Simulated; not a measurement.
**CdO (Monteponite) under changes of volume**

One of the cells (12.970 Å³/atom); the others are scaled copies at fixed shape and fractional positions:

```
Cd O
1.0
     0.00000    2.34950    2.34950
     2.34950    0.00000    2.34950
     2.34950    2.34950    0.00000
Cd O
1 1
Direct
  0.00000 0.00000 0.00000
  0.50000 0.50000 0.50000
```

* Program: an electronic-structure code
* Functional: B3LYP
* Potentials or basis: built-in PAW
* Cutoff: 420 eV (not typed: the program's choice for these potentials)
* k mesh: 5 × 5 × 5
* Occupations: methfessel-paxton, width 0.1 eV
* Spin: no spin polarisation

| volume (Å³/atom) | energy over the lowest point (meV/atom) | pressure (GPa) | gap on the mesh (eV) |
| --- | --- | --- | --- |
| 12.191 | 64.69 | 17.4 | 1.65 |
| 12.451 | ? | ? | ? |
| 12.710 | 21.88 | 9.3 | 1.51 |
| 12.970 | 9.54 | 5.9 | 1.44 |
| 13.229 | 2.43 | 2.9 | 1.38 |
| 13.488 | 0.00 | 0.1 | 1.31 |
| 13.748 | 2.02 | -2.3 | 1.25 |

Task: What does the run at 12.451 Å³/atom give?

Result: Energy over the lowest point 39.76 meV/atom; pressure 13.1 GPa; gap on the mesh 1.58 eV.

Worked out: A Birch-Murnaghan fit of order 3 (a polynomial in V^(-2/3)) to the other rows has its minimum at 13.50 Å³/atom with B0 = V·E''(V) = 138 GPa and B' = 4.1. It gives 40.05 meV/atom at 12.451 Å³/atom, against the run's 39.76, and -dE/dV = 13.1 GPa, against 13.1. A straight line through the other rows of the gap, of slope -3.33 eV per unit of ln V, gives 1.58 eV, against the run's 1.58.

Energies are extrapolated to zero smearing.

Caveats: all runs use coarse meshes; odd divisions of the mesh miss points on the zone boundary, where band edges often lie, so the gap on the mesh can be too wide; the PAW data sets come from PBE, with cores solved anew for the run's functional, which leaves a small shift of forces and pressure; the thresholds are loose for stress.

A mesh can miss the band edges. Spin-orbit coupling on Cd is left out.

Run times: 7 timed runs behind this (B3LYP single point; inputs of 2 atoms) needed 11 to 12 s of wall time each (median 12 s), on one thread of Intel Xeon Platinum 8375C (Ice Lake). Launch command: `dft run input.yaml --threads 1 --pin off --max-ram 2560MiB --backend cpu --events-out ev --progress --plain --runs-dir out`. The hosts were shared, so the times are rough. The program was a development build.
